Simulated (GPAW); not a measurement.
# Ti3Al (Fm-3m) in GPAW: further runs

Runs on Ti3Al. Level: PBEsol. Tasks: relaxation of cell and atoms.

Everything below comes from runs of GPAW 26.7.0. Logs are shortened: lines on timing, memory, paths and dates and some standing lists are left out, and cuts for length are marked. The log counts tension as positive stress, the text compression.

## 1. Starting point

Symmetry: Fm-3m, No. 225, cubic system. Conventional cell: a = 6.464 Å, b = 6.464 Å, c = 6.464 Å, α = 90.00°, β = 90.00°, γ = 90.00°. Ti (site symmetry m-3m) has 8 Ti at 2.80 Å as nearest neighbours. Around Ti (site symmetry -43m) lie 4 Ti at 2.80 Å and 4 Al at 2.80 Å. Al (site symmetry m-3m) is surrounded by 8 Ti at 2.80 Å.

The cell comes from a database or a generator and needn't be the stable form of this composition.

## 2. Relaxation of cell and atoms, PBEsol

File run.py:

```python
from ase import Atoms
from ase.filters import FrechetCellFilter
from ase.io import write
from ase.optimize import BFGS
from gpaw import GPAW, PW, setup_paths

setup_paths.insert(0, '.')

atoms = Atoms(['Ti', 'Ti', 'Ti', 'Al'],
              cell=[[0.0, 3.231781, 3.231781],
                    [3.231781, 0.0, 3.231781],
                    [3.231781, 3.231781, 0.0]],
              scaled_positions=[[0.0, 0.0, 0.0],
                                [0.25, 0.25, 0.25],
                                [0.75, 0.75, 0.75],
                                [0.5, 0.5, 0.5]],
              pbc=True)

calc = GPAW(mode=PW(600),
            xc='PBEsol',
            kpts={'size': (7, 7, 7), 'gamma': True},
            occupations={'name': 'fermi-dirac', 'width': 0.05},
            nbands=37,
            convergence={'density': 1e-05, 'forces': 0.0001},
            maxiter=150,
            txt='gpaw.txt')
atoms.calc = calc
opt = BFGS(FrechetCellFilter(atoms), trajectory='relax.traj', logfile='-')
done = opt.run(fmax=0.02, steps=60)
calc.write('gs.gpw')
write('result.traj', atoms)
print('Converged:', done)
print('Cell:', atoms.cell.cellpar().round(4))
print('Volume:', round(atoms.get_volume(), 4))
print(atoms.get_scaled_positions().round(5))
```

Potentials or basis: PAW data sets generated in the run's folder for this functional, pw.

The run is started by

```bash
$ gpaw-setup -f PBEsol Al Ti
$ OMP_NUM_THREADS=1 python run.py
```

gpaw.txt:

```text
__  _  _
 | _ |_)|_||  |
 |__||  | ||/\| - 26.7.0

Input parameters:
  mode=PW(ecut=600.0),
  convergence={'density': 1e-05, 'forces': 0.0001},
  kpts=MonkhorstPack(size=(7, 7, 7), gamma=True),
  maxiter=150,
  nbands=37,
  occupations=Occupations(name='fermi-dirac', width=0.05),
  xc=XC(name='PBEsol')

Diagonalizing LCAO Hamiltonian
Converting LCAO to pw mode

                      Ti

                 Al

            Ti

       Ti

Atoms  # Å, Bohr magnetons
|   | symbol |        x |        y |        z |    initial magnetic moments |
|---|--------|----------|----------|----------|-----------------------------|
| 0 |     Ti | 0.000000 | 0.000000 | 0.000000 | ( 0.0000,  0.0000,  0.0000) |
| 1 |     Ti | 1.615890 | 1.615890 | 1.615890 | ( 0.0000,  0.0000,  0.0000) |
| 2 |     Ti | 4.847671 | 4.847671 | 4.847671 | ( 0.0000,  0.0000,  0.0000) |
| 3 |     Al | 3.231781 | 3.231781 | 3.231781 | ( 0.0000,  0.0000,  0.0000) |

Unit cell  # Å
| periodic |        x |        y |        z |  lengths |    angles |
|----------|----------|----------|----------|----------|-----------|
|      yes | 0.000000 | 3.231781 | 3.231781 | 4.570429 | 60.000000 |
|      yes | 3.231781 | 0.000000 | 3.231781 | 4.570429 | 60.000000 |
|      yes | 3.231781 | 3.231781 | 0.000000 | 4.570429 | 60.000000 |

Number of symmetries: 48
Symmetry operations  # r_c * U_cc + t_c -> r_c
|    | kind |            matrix            |
|----|------|------------------------------|
|  0 |  σ   |  1, 0, 0,  1, 0,-1,  1,-1, 0 |
|  1 |  C2  |  1, 0, 0,  1,-1, 0,  1, 0,-1 |
|  2 |  E   |  1, 0, 0,  0, 1, 0,  0, 0, 1 |
|  3 |  σ   |  1, 0, 0,  0, 0, 1,  0, 1, 0 |
|  4 |  C4  |  1, 0,-1,  1, 0, 0,  1,-1, 0 |
|  5 |  S6  |  1, 0,-1,  1,-1, 0,  1, 0, 0 |
|  6 |  σ   |  1, 0,-1,  0, 1,-1,  0, 0,-1 |
|  7 |  C3  |  1, 0,-1,  0, 0,-1,  0, 1,-1 |
|  8 |  S6  |  1,-1, 0,  1, 0, 0,  1, 0,-1 |
[... 234 lines left out ...]
No gap
No difference between direct/indirect transitions

Stress tensor  # eV/Ang^3
|         x |         y |        z |
|-----------|-----------|----------|
|  0.031616 | -0.000000 | 0.000000 |
| -0.000000 |  0.031616 | 0.000000 |
|  0.000000 |  0.000000 | 0.031616 |

Forces  # eV/Ang
|        x |        y |        z |
|----------|----------|----------|
| -0.00000 | -0.00000 | -0.00000 |  # Ti   0
|  0.00000 |  0.00000 |  0.00000 |  # Ti   1
| -0.00000 |  0.00000 |  0.00000 |  # Ti   2
| -0.00000 |  0.00000 |  0.00000 |  # Al   3
[... 9 lines left out ...]
       Ti
[... 28 lines left out ...]
|  8 |  S6  |  1,-1, 0,  1, 0, 0,  1, 0,-1 |
[... 229 lines left out ...]
No gap
No difference between direct/indirect transitions

Stress tensor  # eV/Ang^3
|         x |         y |         z |
|-----------|-----------|-----------|
|  0.027922 | -0.000000 |  0.000000 |
| -0.000000 |  0.027922 | -0.000000 |
|  0.000000 | -0.000000 |  0.027922 |

Forces  # eV/Ang
|        x |        y |        z |
|----------|----------|----------|
| -0.00000 |  0.00000 | -0.00000 |  # Ti   0
| -0.00000 |  0.00000 | -0.00000 |  # Ti   1
|  0.00000 | -0.00000 | -0.00000 |  # Ti   2
|  0.00000 | -0.00000 |  0.00000 |  # Al   3
[... 9 lines left out ...]
       Ti

Atoms  # Å, Bohr magnetons
|   | symbol |         x |         y |        z |    initial magnetic moments |
|---|--------|-----------|-----------|----------|-----------------------------|
| 0 |     Ti | -0.000000 | -0.000000 | 0.000000 | ( 0.0000,  0.0000,  0.0000) |
| 1 |     Ti |  1.590822 |  1.590822 | 1.590822 | ( 0.0000,  0.0000,  0.0000) |
| 2 |     Ti |  4.772466 |  4.772466 | 4.772466 | ( 0.0000,  0.0000,  0.0000) |
| 3 |     Al |  3.181644 |  3.181644 | 3.181644 | ( 0.0000,  0.0000,  0.0000) |

Unit cell  # Å
| periodic |         x |         y |         z |  lengths |    angles |
|----------|-----------|-----------|-----------|----------|-----------|
|      yes | -0.000000 |  3.181644 |  3.181644 | 4.499524 | 60.000000 |
|      yes |  3.181644 | -0.000000 |  3.181644 | 4.499524 | 60.000000 |
|      yes |  3.181644 |  3.181644 | -0.000000 | 4.499524 | 60.000000 |

Number of symmetries: 48
Symmetry operations  # r_c * U_cc + t_c -> r_c
|    | kind |            matrix            |
|----|------|------------------------------|
|  0 |  σ   |  1, 0, 0,  1, 0,-1,  1,-1, 0 |
|  1 |  C2  |  1, 0, 0,  1,-1, 0,  1, 0,-1 |
|  2 |  E   |  1, 0, 0,  0, 1, 0,  0, 0, 1 |
|  3 |  σ   |  1, 0, 0,  0, 0, 1,  0, 1, 0 |
|  4 |  C4  |  1, 0,-1,  1, 0, 0,  1,-1, 0 |
|  5 |  S6  |  1, 0,-1,  1,-1, 0,  1, 0, 0 |
|  6 |  σ   |  1, 0,-1,  0, 1,-1,  0, 0,-1 |
|  7 |  C3  |  1, 0,-1,  0, 0,-1,  0, 1,-1 |
|  8 |  S6  |  1,-1, 0,  1, 0, 0,  1, 0,-1 |
[... 231 lines left out ...]
No gap
No difference between direct/indirect transitions

Stress tensor  # eV/Ang^3
|         x |         y |         z |
|-----------|-----------|-----------|
| -0.001255 | -0.000000 |  0.000000 |
| -0.000000 | -0.001255 | -0.000000 |
|  0.000000 | -0.000000 | -0.001255 |

Forces  # eV/Ang
|        x |        y |        z |
|----------|----------|----------|
| -0.00000 |  0.00000 |  0.00000 |  # Ti   0
| -0.00000 | -0.00000 |  0.00000 |  # Ti   1
| -0.00000 |  0.00000 | -0.00000 |  # Ti   2
| -0.00000 | -0.00000 | -0.00000 |  # Al   3
[... 9 lines left out ...]
       Ti

Atoms  # Å, Bohr magnetons
|   | symbol |         x |         y |        z |    initial magnetic moments |
|---|--------|-----------|-----------|----------|-----------------------------|
| 0 |     Ti | -0.000000 | -0.000000 | 0.000000 | ( 0.0000,  0.0000,  0.0000) |
| 1 |     Ti |  1.591725 |  1.591725 | 1.591725 | ( 0.0000,  0.0000,  0.0000) |
| 2 |     Ti |  4.775175 |  4.775175 | 4.775175 | ( 0.0000,  0.0000,  0.0000) |
| 3 |     Al |  3.183450 |  3.183450 | 3.183450 | ( 0.0000,  0.0000,  0.0000) |

Unit cell  # Å
| periodic |         x |         y |         z |  lengths |    angles |
|----------|-----------|-----------|-----------|----------|-----------|
|      yes | -0.000000 |  3.183450 |  3.183450 | 4.502078 | 60.000000 |
|      yes |  3.183450 | -0.000000 |  3.183450 | 4.502078 | 60.000000 |
|      yes |  3.183450 |  3.183450 | -0.000000 | 4.502078 | 60.000000 |

Number of symmetries: 48
Symmetry operations  # r_c * U_cc + t_c -> r_c
|    | kind |            matrix            |
|----|------|------------------------------|
|  0 |  σ   |  1, 0, 0,  1, 0,-1,  1,-1, 0 |
|  1 |  C2  |  1, 0, 0,  1,-1, 0,  1, 0,-1 |
|  2 |  E   |  1, 0, 0,  0, 1, 0,  0, 0, 1 |
|  3 |  σ   |  1, 0, 0,  0, 0, 1,  0, 1, 0 |
|  4 |  C4  |  1, 0,-1,  1, 0, 0,  1,-1, 0 |
|  5 |  S6  |  1, 0,-1,  1,-1, 0,  1, 0, 0 |
|  6 |  σ   |  1, 0,-1,  0, 1,-1,  0, 0,-1 |
|  7 |  C3  |  1, 0,-1,  0, 0,-1,  0, 1,-1 |
|  8 |  S6  |  1,-1, 0,  1, 0, 0,  1, 0,-1 |
[... 229 lines left out ...]
No gap
No difference between direct/indirect transitions

Stress tensor  # eV/Ang^3
|         x |        y |         z |
|-----------|----------|-----------|
|  0.000046 | 0.000000 | -0.000000 |
|  0.000000 | 0.000046 |  0.000000 |
| -0.000000 | 0.000000 |  0.000046 |

Forces  # eV/Ang
|        x |        y |        z |
|----------|----------|----------|
|  0.00000 |  0.00000 |  0.00000 |  # Ti   0
| -0.00000 | -0.00000 |  0.00000 |  # Ti   1
|  0.00000 | -0.00000 | -0.00000 |  # Ti   2
|  0.00000 | -0.00000 |  0.00000 |  # Al   3

# Writing to gs.gpw (mode='')
```

Wall time 2.3 min (1 thread of Arm Neoverse V2, shared host); peak memory 0.23 GiB.

Results:

```yaml
Free_energy: -26.2039 eV
Relaxed_volume: 16.13 Å³/atom
Relaxed_cell: a = 4.502 Å, b = 4.502 Å, c = 4.502 Å, α = 60.00°, β = 60.00°, γ = 60.00°
Space_group_after_relaxing_to_0.05_Å: Fm-3m (No. 225)
Energy_gained_by_relaxing: 9.3 meV/atom
Ionic_steps: 4
Pressure_after_relaxing: 0.0 GPa
Band_gap_on_the_k_mesh: none (metal or under the smearing width)
```

Step by step:
```
step  energy change (eV)  largest force (eV/Å)  pressure (GPa)  volume (Å³)
   1              0.0000                0.0000           -5.07        67.51
   2             -0.0099                0.0000           -4.47        67.12
   3             -0.0366                0.0000            0.20        64.41
   4             -0.0371                0.0000           -0.01        64.52
```

Final structure:
```xyz
4
Lattice="0.0000 3.1834 3.1834 3.1834 0.0000 3.1834 3.1834 3.1834 0.0000" Properties=species:S:1:pos:R:3 pbc="T T T"
Ti    0.0000    0.0000    0.0000
Ti    1.5917    1.5917    1.5917
Ti    4.7752    4.7752    4.7752
Al    3.1834    3.1834    3.1834
```

Caveat: the real-space grid changes only in steps as the cell moves.

## 3. Relaxation of cell and atoms, PBEsol, target pressure 2 GPa, at which the enthalpy is minimised

run.py: that of step 2 with these lines changed.

```diff
@@ -4,2 +4,3 @@
 from ase.optimize import BFGS
+from ase.units import GPa
 from gpaw import GPAW, PW, setup_paths
@@ -27,3 +28,3 @@
 atoms.calc = calc
-opt = BFGS(FrechetCellFilter(atoms), trajectory='relax.traj', logfile='-')
+opt = BFGS(FrechetCellFilter(atoms, scalar_pressure=2 * GPa), trajectory='relax.traj', logfile='-')
 done = opt.run(fmax=0.02, steps=60)
```

Potentials or basis: PAW data sets generated in the run's folder for this functional, pw.

The run is started by

```bash
$ gpaw-setup -f PBEsol Al Ti
$ OMP_NUM_THREADS=1 python run.py
```

Wall time 2.3 min (1 thread of Arm Neoverse V2, shared host); peak memory 0.23 GiB.

It converged, with:

```yaml
Free_energy: -26.1932 eV
Relaxed_volume: 15.88 Å³/atom
Relaxed_cell: a = 4.478 Å, b = 4.478 Å, c = 4.478 Å, α = 60.00°, β = 60.00°, γ = 60.00°
Space_group_after_relaxing_to_0.05_Å: Fm-3m (No. 225)
Energy_change_on_relaxing_the_enthalpy_is_what_falls: -6.7 meV/atom
Ionic_steps: 4
Pressure_after_relaxing: 2.0 GPa
Band_gap_on_the_k_mesh: none (metal or under the smearing width)
```

The path:
```csv
step,energy change (eV),largest force (eV/Å),pressure (GPa),volume (Å³)
1,0.0000,0.0000,-5.07,67.51
2,-0.0137,0.0000,-4.24,66.97
3,-0.0236,0.0000,2.38,63.31
4,-0.0270,0.0000,1.98,63.51
```

Final structure:
```yaml
crystal:
  lattice:
    - [0.00000, 3.16665, 3.16665]
    - [3.16665, 0.00000, 3.16665]
    - [3.16665, 3.16665, 0.00000]
  atoms:
    - { symbol: Ti, position: [0.00000, 0.00000, 0.00000] }
    - { symbol: Ti, position: [0.25000, 0.25000, 0.25000] }
    - { symbol: Ti, position: [0.75000, 0.75000, 0.75000] }
    - { symbol: Al, position: [0.50000, 0.50000, 0.50000] }
```

Levels at points of the mesh, in eV from the Fermi level:
| k point | band 16 | band 17 | band 18 | band 19 | band 20 | band 21 | band 22 | band 23 | band 24 | band 25 |
| --- | --- | --- | --- | --- | --- | --- | --- | --- | --- | --- |
| (0.00, 0.00, 0.00) | -1.80 | -1.80 | -1.80 | 0.03 | 0.03 | 0.03 | 2.41 | 2.41 | 2.41 | 3.12 |

Caveat: the real-space grid changes only in steps as the cell moves.

## 4. Relaxation of cell and atoms, PBEsol, target pressure 5 GPa, at which the enthalpy is minimised

run.py: that of step 3 with these lines changed.

```diff
@@ -28,3 +28,3 @@
 atoms.calc = calc
-opt = BFGS(FrechetCellFilter(atoms, scalar_pressure=2 * GPa), trajectory='relax.traj', logfile='-')
+opt = BFGS(FrechetCellFilter(atoms, scalar_pressure=5 * GPa), trajectory='relax.traj', logfile='-')
 done = opt.run(fmax=0.02, steps=60)
```

Potentials or basis: PAW data sets generated in the run's folder for this functional, pw.

The run is started by

```bash
$ gpaw-setup -f PBEsol Al Ti
$ OMP_NUM_THREADS=1 python run.py
```

gpaw.txt:

```text
__  _  _
 | _ |_)|_||  |
 |__||  | ||/\| - 26.7.0

Input parameters:
  mode=PW(ecut=600.0),
  convergence={'density': 1e-05, 'forces': 0.0001},
  kpts=MonkhorstPack(size=(7, 7, 7), gamma=True),
  maxiter=150,
  nbands=37,
  occupations=Occupations(name='fermi-dirac', width=0.05),
  xc=XC(name='PBEsol')

Diagonalizing LCAO Hamiltonian
Converting LCAO to pw mode

                      Ti

                 Al

            Ti

       Ti

Atoms  # Å, Bohr magnetons
|   | symbol |        x |        y |        z |    initial magnetic moments |
|---|--------|----------|----------|----------|-----------------------------|
| 0 |     Ti | 0.000000 | 0.000000 | 0.000000 | ( 0.0000,  0.0000,  0.0000) |
| 1 |     Ti | 1.615890 | 1.615890 | 1.615890 | ( 0.0000,  0.0000,  0.0000) |
| 2 |     Ti | 4.847671 | 4.847671 | 4.847671 | ( 0.0000,  0.0000,  0.0000) |
| 3 |     Al | 3.231781 | 3.231781 | 3.231781 | ( 0.0000,  0.0000,  0.0000) |

Unit cell  # Å
| periodic |        x |        y |        z |  lengths |    angles |
|----------|----------|----------|----------|----------|-----------|
|      yes | 0.000000 | 3.231781 | 3.231781 | 4.570429 | 60.000000 |
|      yes | 3.231781 | 0.000000 | 3.231781 | 4.570429 | 60.000000 |
|      yes | 3.231781 | 3.231781 | 0.000000 | 4.570429 | 60.000000 |

Number of symmetries: 48
Symmetry operations  # r_c * U_cc + t_c -> r_c
|    | kind |            matrix            |
|----|------|------------------------------|
|  0 |  σ   |  1, 0, 0,  1, 0,-1,  1,-1, 0 |
|  1 |  C2  |  1, 0, 0,  1,-1, 0,  1, 0,-1 |
|  2 |  E   |  1, 0, 0,  0, 1, 0,  0, 0, 1 |
|  3 |  σ   |  1, 0, 0,  0, 0, 1,  0, 1, 0 |
|  4 |  C4  |  1, 0,-1,  1, 0, 0,  1,-1, 0 |
|  5 |  S6  |  1, 0,-1,  1,-1, 0,  1, 0, 0 |
|  6 |  σ   |  1, 0,-1,  0, 1,-1,  0, 0,-1 |
|  7 |  C3  |  1, 0,-1,  0, 0,-1,  0, 1,-1 |
|  8 |  S6  |  1,-1, 0,  1, 0, 0,  1, 0,-1 |
[... 234 lines left out ...]
No gap
No difference between direct/indirect transitions

Stress tensor  # eV/Ang^3
|         x |         y |        z |
|-----------|-----------|----------|
|  0.031616 | -0.000000 | 0.000000 |
[... 312 lines left out ...]
| 2 |     Ti |  4.706355 | 4.706355 |  4.706355 | ( 0.0000,  0.0000,  0.0000) |
| 3 |     Al |  3.137570 | 3.137570 |  3.137570 | ( 0.0000,  0.0000,  0.0000) |

Unit cell  # Å
| periodic |        x |        y |         z |  lengths |    angles |
|----------|----------|----------|-----------|----------|-----------|
|      yes | 0.000000 | 3.137570 |  3.137570 | 4.437194 | 60.000000 |
|      yes | 3.137570 | 0.000000 |  3.137570 | 4.437194 | 60.000000 |
|      yes | 3.137570 | 3.137570 | -0.000000 | 4.437194 | 60.000000 |

Number of symmetries: 48
Symmetry operations  # r_c * U_cc + t_c -> r_c
|    | kind |            matrix            |
|----|------|------------------------------|
|  0 |  σ   |  1, 0, 0,  1, 0,-1,  1,-1, 0 |
|  1 |  C2  |  1, 0, 0,  1,-1, 0,  1, 0,-1 |
|  2 |  E   |  1, 0, 0,  0, 1, 0,  0, 0, 1 |
|  3 |  σ   |  1, 0, 0,  0, 0, 1,  0, 1, 0 |
|  4 |  C4  |  1, 0,-1,  1, 0, 0,  1,-1, 0 |
|  5 |  S6  |  1, 0,-1,  1,-1, 0,  1, 0, 0 |
|  6 |  σ   |  1, 0,-1,  0, 1,-1,  0, 0,-1 |
|  7 |  C3  |  1, 0,-1,  0, 0,-1,  0, 1,-1 |
|  8 |  S6  |  1,-1, 0,  1, 0, 0,  1, 0,-1 |
[... 234 lines left out ...]
Stress tensor  # eV/Ang^3
|         x |         y |         z |
|-----------|-----------|-----------|
| -0.035829 |  0.000000 | -0.000000 |
|  0.000000 | -0.035829 | -0.000000 |
| -0.000000 | -0.000000 | -0.035829 |

Forces  # eV/Ang
|       x |        y |        z |
|---------|----------|----------|
| 0.00000 |  0.00000 |  0.00000 |  # Ti   0
| 0.00000 |  0.00000 |  0.00000 |  # Ti   1
| 0.00000 | -0.00000 | -0.00000 |  # Ti   2
| 0.00000 | -0.00000 | -0.00000 |  # Al   3

Interpolating wave functions to new cell
[... 7 lines left out ...]
       Ti

Atoms  # Å, Bohr magnetons
|   | symbol |         x |        y |         z |    initial magnetic moments |
|---|--------|-----------|----------|-----------|-----------------------------|
| 0 |     Ti | -0.000000 | 0.000000 | -0.000000 | ( 0.0000,  0.0000,  0.0000) |
| 1 |     Ti |  1.571688 | 1.571688 |  1.571688 | ( 0.0000,  0.0000,  0.0000) |
| 2 |     Ti |  4.715065 | 4.715065 |  4.715065 | ( 0.0000,  0.0000,  0.0000) |
| 3 |     Al |  3.143377 | 3.143377 |  3.143377 | ( 0.0000,  0.0000,  0.0000) |

Unit cell  # Å
| periodic |        x |        y |        z |  lengths |    angles |
|----------|----------|----------|----------|----------|-----------|
|      yes | 0.000000 | 3.143377 | 3.143377 | 4.445406 | 60.000000 |
|      yes | 3.143377 | 0.000000 | 3.143377 | 4.445406 | 60.000000 |
|      yes | 3.143377 | 3.143377 | 0.000000 | 4.445406 | 60.000000 |

Number of symmetries: 48
Symmetry operations  # r_c * U_cc + t_c -> r_c
|    | kind |            matrix            |
|----|------|------------------------------|
|  0 |  σ   |  1, 0, 0,  1, 0,-1,  1,-1, 0 |
|  1 |  C2  |  1, 0, 0,  1,-1, 0,  1, 0,-1 |
|  2 |  E   |  1, 0, 0,  0, 1, 0,  0, 0, 1 |
|  3 |  σ   |  1, 0, 0,  0, 0, 1,  0, 1, 0 |
|  4 |  C4  |  1, 0,-1,  1, 0, 0,  1,-1, 0 |
|  5 |  S6  |  1, 0,-1,  1,-1, 0,  1, 0, 0 |
|  6 |  σ   |  1, 0,-1,  0, 1,-1,  0, 0,-1 |
|  7 |  C3  |  1, 0,-1,  0, 0,-1,  0, 1,-1 |
|  8 |  S6  |  1,-1, 0,  1, 0, 0,  1, 0,-1 |
[... 232 lines left out ...]
Stress tensor  # eV/Ang^3
|         x |         y |         z |
|-----------|-----------|-----------|
| -0.030942 |  0.000000 | -0.000000 |
|  0.000000 | -0.030942 | -0.000000 |
| -0.000000 | -0.000000 | -0.030942 |

Forces  # eV/Ang
|        x |        y |        z |
|----------|----------|----------|
|  0.00000 |  0.00000 |  0.00000 |  # Ti   0
| -0.00000 |  0.00000 |  0.00000 |  # Ti   1
|  0.00000 | -0.00000 |  0.00000 |  # Ti   2
|  0.00000 |  0.00000 | -0.00000 |  # Al   3

# Writing to gs.gpw (mode='')
```

stdout:

```text
Step          Energy          fmax
BFGS:    0      -24.061627        1.060283
BFGS:    1      -24.103734        0.924571
BFGS:    2      -24.215662        0.071380
BFGS:    3      -24.218094        0.004121
Converged: True
Cell: [ 4.4454  4.4454  4.4454 60.     60.     60.    ]
Volume: 62.1183
[[0.   0.   0.  ]
 [0.25 0.25 0.25]
 [0.75 0.75 0.75]
 [0.5  0.5  0.5 ]]
```

Run time: 2.4 min. Hardware: 1 thread of Arm Neoverse V2, shared host; peak memory 0.26 GiB.

Results:

```
Free energy                                            : -26.1567 eV
Relaxed volume                                         : 15.53 Å³/atom
Relaxed cell                                           : a = 4.445 Å, b = 4.445 Å, c = 4.445 Å, α = 60.00°, β = 60.00°, γ = 60.00°
Space group after relaxing (to 0.05 Å)                 : Fm-3m (No. 225)
Energy change on relaxing (the enthalpy is what falls) : +2.2 meV/atom
Ionic steps                                            : 4
Pressure after relaxing                                : 5.0 GPa
Band gap on the k mesh                                 : none (metal or under the smearing width)
```

Step by step:
| step | energy change (eV) | largest force (eV/Å) | pressure (GPa) | volume (Å³) |
| --- | --- | --- | --- | --- |
| 1 | 0.0000 | 0.0000 | -5.07 | 67.51 |
| 2 | -0.0187 | 0.0000 | -3.88 | 66.75 |
| 3 | 0.0218 | 0.0000 | 5.74 | 61.77 |
| 4 | 0.0088 | 0.0000 | 4.96 | 62.12 |

Final structure:
```
CELL_PARAMETERS angstrom
0.00000 3.14338 3.14338
3.14338 0.00000 3.14338
3.14338 3.14338 0.00000
ATOMIC_POSITIONS crystal
Ti 0.00000 0.00000 0.00000
Ti 0.25000 0.25000 0.25000
Ti 0.75000 0.75000 0.75000
Al 0.50000 0.50000 0.50000
```

Caveat: the real-space grid changes only in steps as the cell moves.

[end of part 1 of 2]
